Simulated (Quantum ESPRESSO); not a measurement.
# MnIr (R-3m) in Quantum ESPRESSO: single point with PBEsol

Aim: the single point of MnIr with PBEsol.

All numbers are computed with Quantum ESPRESSO 7.5; they aren't measurements. Logs are shortened: lines on timing, memory, paths and dates and some standing lists are left out, and cuts for length are marked.

## 1. The crystal as given

It takes space group R-3m (No. 166, trigonal). The conventional cell has a = 2.649 Å, b = 2.649 Å, c = 12.720 Å, α = 90.00°, β = 90.00°, γ = 120.00°. Ir (site symmetry -3m) has 6 Mn at 2.61 Å and 6 Ir at 2.65 Å as nearest neighbours. Mn (site symmetry -3m) has 6 Ir at 2.61 Å and 6 Mn at 2.65 Å as nearest neighbours.

The cell comes from a database or a generator and needn't be the stable form of this composition.

## 2. Single point, PBEsol, collinear spin, ferromagnetic start

run.py

```python
import numpy as np
from ase.calculators.espresso import Espresso, EspressoProfile
from ase import Atoms

atoms = Atoms(['Ir', 'Mn'],
              cell=[[1.3245967099, 0.764756267, 4.2398614195], [-1.3245967099, 0.764756267, 4.2398614195], [0.0, -1.5295125341, 4.2398614195]],
              scaled_positions=[[0.0, 0.0, 0.0], [0.5, 0.5, 0.5]],
              pbc=True)
atoms.set_initial_magnetic_moments([0.6, 4.0])

input_data = {
    'control': {'calculation': 'scf', 'prefix': 'pwscf', 'outdir': './tmp', 'tprnfor': True, 'tstress': True, 'disk_io': 'nowf'},
    'system': {'ecutwfc': 45.0, 'ecutrho': 360.0, 'nbnd': 25, 'occupations': 'smearing', 'smearing': 'fd', 'degauss': 0.00367493, 'nspin': 2},
    'electrons': {'conv_thr': 4e-10, 'electron_maxstep': 120, 'mixing_beta': 0.3},
}
pseudopotentials = {'Mn': 'mn_pbesol_v1.5.uspp.F.UPF', 'Ir': 'ir_pbesol_v1.2.uspp.F.UPF'}
profile = EspressoProfile(command='mpirun -n 2 pw.x -nk 2', pseudo_dir='pseudo')
dft = Espresso(profile=profile, input_data=input_data, pseudopotentials=pseudopotentials, kpts=(12, 12, 12), koffset=(0, 0, 0))
atoms.calc = dft

print(f'energy {atoms.get_potential_energy():.8f} eV')
print('forces (eV/A)')
print(np.round(atoms.get_forces(), 6))
print('stress (eV/A^3, Voigt)')
print(np.round(atoms.get_stress(), 8))
print(f'Fermi level {dft.get_fermi_level():.4f} eV')
```

Potentials or basis: GBRV 1.5 PBEsol.

The run is started by

```sh
$ OMP_NUM_THREADS=1 python run.py
```

Standard output:

```text
energy -5343.60869400 eV
forces (eV/A)
[[ 0. -0. -0.]
 [-0.  0. -0.]]
stress (eV/A^3, Voigt)
[ 0.04560213  0.04560213  0.05108537  0.          0.         -0.        ]
Fermi level 21.7859 eV
```

espresso.pwi:

```text
&CONTROL
   calculation      = 'scf'
   tstress          = .true.
   tprnfor          = .true.
   outdir           = './tmp'
   prefix           = 'pwscf'
   disk_io          = 'nowf'
   pseudo_dir       = 'pseudo'
/
&SYSTEM
   nbnd             = 25
   ecutwfc          = 45.0
   ecutrho          = 360.0
   occupations      = 'smearing'
   degauss          = 0.00367493
   smearing         = 'fd'
   nspin            = 2
   starting_magnetization(1) = 0.6
   starting_magnetization(2) = 4.0
   ntyp             = 2
   nat              = 2
   ibrav            = 0
/
&ELECTRONS
   electron_maxstep = 120
   conv_thr         = 4e-10
   mixing_beta      = 0.3
/
&IONS
/
&CELL
/
&FCP
/
&RISM
/
ATOMIC_SPECIES
Ir  192.217 ir_pbesol_v1.2.uspp.F.UPF
Mn  54.938044 mn_pbesol_v1.5.uspp.F.UPF

K_POINTS automatic
12 12 12  0 0 0

CELL_PARAMETERS angstrom
1.32459670990000 0.76475626700000 4.23986141950000
-1.32459670990000 0.76475626700000 4.23986141950000
0.00000000000000 -1.52951253410000 4.23986141950000

ATOMIC_POSITIONS angstrom
Ir  0.0000000000 0.0000000000 0.0000000000  
Mn  0.0000000000 -0.0000000001 6.3597921293
```

espresso.pwo:

```text
This program is part of the open-source Quantum ESPRESSO suite
     for quantum simulation of materials; please cite
         "P. Giannozzi et al., J. Phys.:Condens. Matter 21 395502 (2009);
         "P. Giannozzi et al., J. Phys.:Condens. Matter 29 465901 (2017);
         "P. Giannozzi et al., J. Chem. Phys. 152 154105 (2020);
     in publications or presentations arising from this work. More details at

Warning: card &CELL ignored
Warning: card &FCP ignored
Warning: card &RISM ignored

     Message from routine setup:
     using ibrav=0 with symmetry is DISCOURAGED, use correct ibrav instead

     K-points division:     npool     =       2
     Subspace diagonalization in iterative solution of the eigenvalue problem:
     a serial algorithm will be used

     G-vector sticks info
     --------------------
     sticks:   dense  smooth     PW     G-vecs:    dense   smooth      PW
     Sum        1171     585    211                20065     7133    1521

     Using Slab Decomposition

     bravais-lattice index     =            0
     lattice parameter (alat)  =       8.5176  a.u.
     unit-cell volume          =     173.9027 (a.u.)^3
     number of atoms/cell      =            2
     number of atomic types    =            2
     number of electrons       =        30.00
     number of Kohn-Sham states=           25
     kinetic-energy cutoff     =      45.0000  Ry
     charge density cutoff     =     360.0000  Ry
     scf convergence threshold =      4.0E-10
     mixing beta               =       0.3000
     number of iterations used =            8  plain     mixing
     Exchange-correlation= SLA  PW   PSX  PSC
                           (   1   4  10   8   0   0   0)

     celldm(1)=   8.517579  celldm(2)=   0.000000  celldm(3)=   0.000000
     celldm(4)=   0.000000  celldm(5)=   0.000000  celldm(6)=   0.000000

     crystal axes: (cart. coord. in units of alat)
               a(1) = (   0.293878   0.169670   0.940664 )
               a(2) = (  -0.293878   0.169670   0.940664 )
               a(3) = (   0.000000  -0.339341   0.940664 )

     reciprocal axes: (cart. coord. in units 2 pi/alat)
               b(1) = (  1.701389  0.982297  0.354360 )
               b(2) = ( -1.701389  0.982297  0.354360 )
               b(3) = (  0.000000 -1.964595  0.354360 )

     PseudoPot. # 1 for Ir read from file:
     ir_pbesol_v1.2.uspp.F.UPF
[... 28 lines left out ...]
     Ir               15.00   192.21700     Ir( 1.00)
     Mn               15.00    54.93804     Mn( 1.00)

     Starting magnetic structure
     atomic species   magnetization
     Ir              0.040
     Mn              0.267

     12 Sym. Ops., with inversion, found

   Cartesian axes

     site n.     atom                  positions (alat units)
         1        Ir     tau(   1) = (   0.0000000   0.0000000   0.0000000  )
         2        Mn     tau(   2) = (   0.0000000  -0.0000000   1.4109954  )

     number of k points=   189  Fermi-Dirac smearing, width (Ry)=  0.0037

     Number of k-points >= 100: set verbosity='high' to print them.

     Dense  grid:    20065 G-vectors     FFT dimensions: (  54,  54,  54)

     Smooth grid:     7133 G-vectors     FFT dimensions: (  40,  40,  40)

     Check: negative core charge=   -0.000012
     Generating pointlists ...
     new r_m :   0.2392 (alat units)  2.0377 (a.u.) for type    1
     new r_m :   0.2392 (alat units)  2.0377 (a.u.) for type    2

     Initial potential from superposition of free atoms

     starting charge      28.9999, renormalised to      30.0000

     negative rho (up, down):  1.919E-01 1.774E-01
     Starting wfcs are   25 randomized atomic wfcs

     Self-consistent Calculation

     iteration #  1     ecut=    45.00 Ry     beta= 0.30
     Davidson diagonalization with overlap
     ethr =  1.00E-02,  avg # of iterations =  5.3

     negative rho (up, down):  1.721E-01 1.616E-01
[... 235 lines left out ...]
     iteration # 21     ecut=    45.00 Ry     beta= 0.30
     Davidson diagonalization with overlap
     ethr =  1.56E-12,  avg # of iterations =  2.0

     negative rho (up, down):  1.538E-01 1.556E-01

     Magnetic moment per site  (integrated on atomic sphere of radius R)
     atom   1 (R=0.239)  charge= 12.5109  magn= -0.0685
     atom   2 (R=0.239)  charge= 13.6267  magn=  1.2849

     End of self-consistent calculation

     Number of k-points >= 100: set verbosity='high' to print the bands.

     the Fermi energy is    21.7859 ev

!    total energy              =    -392.74802931 Ry
     estimated scf accuracy    <          6.5E-11 Ry
     smearing contrib. (-TS)   =      -0.00154512 Ry
     internal energy E=F+TS    =    -392.74648419 Ry

     The total energy is F=E-TS. E is the sum of the following terms:
     one-electron contribution =     -91.78402093 Ry
     hartree contribution      =      68.84664312 Ry
     xc contribution           =     -76.44765754 Ry
     ewald contribution        =    -293.36144885 Ry

     total magnetization       =     1.23 Bohr mag/cell
     absolute magnetization    =     1.42 Bohr mag/cell

     convergence has been achieved in  21 iterations

     negative rho (up, down):  1.538E-01 1.556E-01

     Forces acting on atoms (cartesian axes, Ry/au):

     atom    1 type  1   force =     0.00000000   -0.00000000   -0.00000000
     atom    2 type  2   force =    -0.00000000    0.00000000   -0.00000000

     Total force =     0.000000     Total SCF correction =     0.000000

     Computing stress (Cartesian axis) and pressure

     negative rho (up, down):  1.538E-01 1.556E-01
          total   stress  (Ry/bohr**3)                   (kbar)     P=      -75.99
  -0.00049667   0.00000000  -0.00000000          -73.06        0.00       -0.00
  -0.00000000  -0.00049667  -0.00000000           -0.00      -73.06       -0.00
   0.00000000  -0.00000000  -0.00055639            0.00       -0.00      -81.85

=------------------------------------------------------------------------------=
   JOB DONE.
=------------------------------------------------------------------------------=
```

It took 4 min on 2 MPI ranks of Arm Neoverse V2, shared host; peak memory 0.4 GiB.

What came out:

```
Free energy                                           : -5343.6092 eV
Pressure                                              : -7.6 GPa
Band gap on the k mesh                                : none (metal or under the smearing width)
Net moment                                            : 1.23 μB per cell
Absolute moment                                       : 1.42 μB per cell
Site moments                                          : Ir -0.07; Mn +1.28 μB
Valence electrons inside the program's atomic spheres : Ir 12.51; Mn 13.63
```
